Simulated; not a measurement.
# NbRh: equation of state with PBEsol

Crystal: NbRh.

```
Rh Nb
1.0
     2.84200    0.00000    0.00000
     0.00000    2.84200    0.00000
     0.00000    0.00000    3.80900
Rh Nb
1 1
Direct
  0.50000 0.50000 0.50000
  0.00000 0.00000 0.00000
```

```yaml
Program: an electronic-structure code
Task: equation of state
Functional: PBEsol
Potentials_or_basis: built-in PAW
Cutoff: 420 eV
Density_cutoff: 1680 eV
k_mesh: 9 × 9 × 7
Occupations: fermi-dirac, width 0.05 eV
Spin: no spin polarisation
```

| Quantity | Value |
| --- | --- |
| Equilibrium volume | 15.32 Å³/atom |
| Bulk modulus at fixed shape and positions | 243 GPa |
| Pressure derivative of the bulk modulus | 4.4 |

Energy against volume, from the lowest point:
| volume (Å³/atom) | energy (meV/atom) |
| --- | --- |
| 14.460 | 40.12 |
| 14.767 | 15.73 |
| 15.075 | 2.75 |
| 15.383 | 0.00 |
| 15.690 | 6.43 |
| 15.998 | 21.08 |
| 16.306 | 43.10 |

All runs of the series together: 12 s on 2 threads of AMD EPYC (Zen 3), on a shared host.

Caveat: the cell was scaled at fixed shape and fractional positions, which overstates the stiffness of a crystal with free parameters, most of all of layers and chains.
